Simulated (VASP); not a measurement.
# MgTe: convergence, RPA pressure from two volumes

MgTe, F-43m (no. 216), 2 atoms in the cell. PBE, RPA total energies; PAW potentials Te_GW, Mg_GW (PBE set). VASP 6.6.1.

Wanted: pressure from correlation alone within 0.3 GPa.

Long-wave limit: left out; k mesh of the exchange step: 6 × 6 × 6; Volumes (share of the given one): 0.97, 1.03.

## k mesh of the correlation step

| k mesh of the correlation step | Pressure from correlation alone (GPa) | Time (s) |
|---|---|---|
| 2x2x2 | -1.07 | 37 |
| 3x3x3 | -1.52 | 52 |
| 4x4x4 | -1.55 | 112 |
| 5x5x5 (reference) | -1.41 | 228 |

Chosen: 3x3x3, the loosest value from which every tighter one stays within the tolerance.

## The input

INCAR.step1:
```
ALGO = Normal
EDIFF = 1E-8
ENCUT = 200
GGA = PE
ISMEAR = 0
KPAR = 4
LASPH = True
LCHARG = False
LREAL = False
LWAVE = True
PREC = Accurate
SIGMA = 0.05
```

INCAR.step2:
```
AEXX = 1.0
AGGAC = 0.0
ALDAC = 0.0
ALGO = Eigenval
EDIFF = 1E-8
ENCUT = 200
GGA = PE
HFRCUT = -1
ISMEAR = 0
KPAR = 4
LASPH = True
LCHARG = False
LHFCALC = True
LREAL = False
LWAVE = False
NELM = 1
PREC = Accurate
PRECFOCK = Fast
SIGMA = 0.05
```

INCAR.step3:
```
ALGO = ACFDT
EDIFF = 1E-8
ENCUT = 200
GGA = PE
ISMEAR = 0
LASPH = True
LCHARG = False
LREAL = False
LWAVE = False
NOMEGA = 12
PREC = Accurate
PRECFOCK = Fast
SIGMA = 0.05
```

KPOINTS.step1:
```
k-points
0
Gamma
  6 6 6
```

KPOINTS.step3:
```
Automatic mesh
0
Gamma
  3 3 3
  0 0 0
```

POSCAR.step1:
```
MgTe
1.0
    0.0000000000      3.1993501390      3.1993501390
    3.1993501390      0.0000000000      3.1993501390
    3.1993501390      3.1993501390      0.0000000000
Te Mg
1 1
Direct
    0.2500000000      0.2500000000      0.2500000000
    0.0000000000      0.0000000000      0.0000000000
```

POSCAR.step4:
```
MgTe
1.0
    0.0000000000      3.2640008935      3.2640008935
    3.2640008935      0.0000000000      3.2640008935
    3.2640008935      3.2640008935      0.0000000000
Te Mg
1 1
Direct
    0.2500000000      0.2500000000      0.2500000000
    0.0000000000      0.0000000000      0.0000000000
```

Commands (each step's output is kept before the next begins):
```
cat potpaw_PBE.64/Te_GW/POTCAR potpaw_PBE.64/Mg_GW/POTCAR > POTCAR
cp INCAR.step1 INCAR
cp KPOINTS.step1 KPOINTS
cp POSCAR.step1 POSCAR
mpirun -np 4 vasp_std > vasp.out
cp INCAR.step2 INCAR
mpirun -np 4 vasp_std > vasp.out
rm WAVECAR CHG
cp INCAR.step3 INCAR
cp KPOINTS.step3 KPOINTS
mpirun -np 4 vasp_std > vasp.out
rm WAVECAR CHG
cp INCAR.step1 INCAR
cp KPOINTS.step1 KPOINTS
cp POSCAR.step4 POSCAR
mpirun -np 4 vasp_std > vasp.out
cp INCAR.step2 INCAR
mpirun -np 4 vasp_std > vasp.out
rm WAVECAR CHG
cp INCAR.step3 INCAR
cp KPOINTS.step3 KPOINTS
mpirun -np 4 vasp_std > vasp.out
```

The chosen input took VASP 6.6.1 52 s on 4 cores (Intel Xeon Platinum 8259CL @ 2.50GHz (Skylake/Cascade Lake)), a shared host.
